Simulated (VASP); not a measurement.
## From VASP inputs to the unnamed code: LiHF$_{2}$ (database structure)

INCAR

```
ISMEAR = -1
NSW = 0
GGA = PE
EDIFF = 1E-7
ENCUT = 520
LREAL = .FALSE.
LWAVE = .FALSE.
NELM = 120
NBANDS = 17
LCHARG = .FALSE.
ISIF = 2
LASPH = .TRUE.
PREC = Accurate
SIGMA = 0.02
IBRION = -1
```

KPOINTS

```
KPOINTS created by Atomic Simulation Environment
0
Gamma
10 10 6
0 0 0
```

KPOINTS_OPT

```
special points
10
Reciprocal
0.0000000000 0.0000000000 0.0000000000 1
0.3459425524 -0.3459425524 0.0000000000 1
0.6540574476 0.3459425524 -1.0000000000 1
0.5000000000 0.5000000000 -1.0000000000 1
0.5000000000 0.5000000000 -0.5000000000 1
0.6918294223 0.3081705777 -0.5000000000 1
0.3081705777 -0.3081705777 0.5000000000 1
0.0000000000 0.0000000000 0.5000000000 1
0.5000000000 0.0000000000 0.0000000000 1
0.0000000000 0.0625000000 0.3854170000 1
```

POSCAR

```
Li H  F
 1.0000000000000000
     2.5291183804282547   -1.4676188750720993   -0.2569579512847762
     2.5291183804282547    1.4676188750720993   -0.2569579512847762
    -2.9271925867969331    0.0000000000000000    4.6845733072632036
 Li  H   F
   1   1   2
Cartesian
  0.0000000000000000 -0.0000000000000000 -0.0000000000000000
 -1.4635962933984665  0.0000000000000000  2.3422866536316023
 -1.3469619340350569 -0.0000000000000000  3.4701990257033737
  3.4780061080946338 -0.0000000000000000  0.7004583789902795
```

VASP ran with the recommended PBE PAW datasets (18 valence electrons in the cell).

Question: Write an unnamed-code input for this cell and level of theory.

Answer: 

```yaml
crystal:
  lattice:
    - [2.5291183804, -1.4676188751, -0.2569579513]
    - [2.5291183804, 1.4676188751, -0.2569579513]
    - [-2.9271925868, 0.0, 4.6845733073]
  atoms:
    - { symbol: Li, position: [0.0, 0.0, 0.0] }
    - { symbol: H, position: [0.0, 0.0, 0.5] }
    - { symbol: F, position: [0.1734008487, 0.1734008487, 0.7597943817] }
    - { symbol: F, position: [0.8265991513, 0.8265991513, 0.2402056183] }
kpoints:
  mp_grid: { grid: [10, 10, 6] }
  band_path:
    path:
      - [0.0, 0.0, 0.0]
      - [0.3459425524, -0.3459425524, 0.0]
      - [0.6540574476, 0.3459425524, -1.0]
      - [0.5, 0.5, -1.0]
      - [0.5, 0.5, -0.5]
      - [0.6918294223, 0.3081705777, -0.5]
      - [0.3081705777, -0.3081705777, 0.5]
      - [0.0, 0.0, 0.5]
      - [0.5, 0.0, 0.0]
      - [0.0, 0.0625, 0.385417]
    npoints: 1
hamiltonian:
  xc: pbe
scf:
  occupations: { method: fermi_dirac, width: 0.02 }
  n_extra_bands: 5
output:
  forces: true
  stress: true
  eigenvalues: true
```

Other inputs would serve too.

```csv
,VASP,unnamed code
gap between bands v and c,8.44 eV,8.46 eV
least direct gap,8.64 eV,8.66 eV
pressure,4.5 GPa,4.8 GPa
largest force,0.18 eV/Å,0.11 eV/Å
```

The two codes use different PAW datasets and cutoffs. VASP's cell holds 18 valence electrons and the unnamed code's 18. The unnamed code's stress includes a Pulay correction; VASP's doesn't.

Run time: the PBE single point behind this (4 atoms in its input) took 62 s (wall time) on one MPI rank of Intel Xeon Platinum 8488C. Command: `mpirun -np 1 vasp_std`. The host was shared with other jobs, which can slow a run.
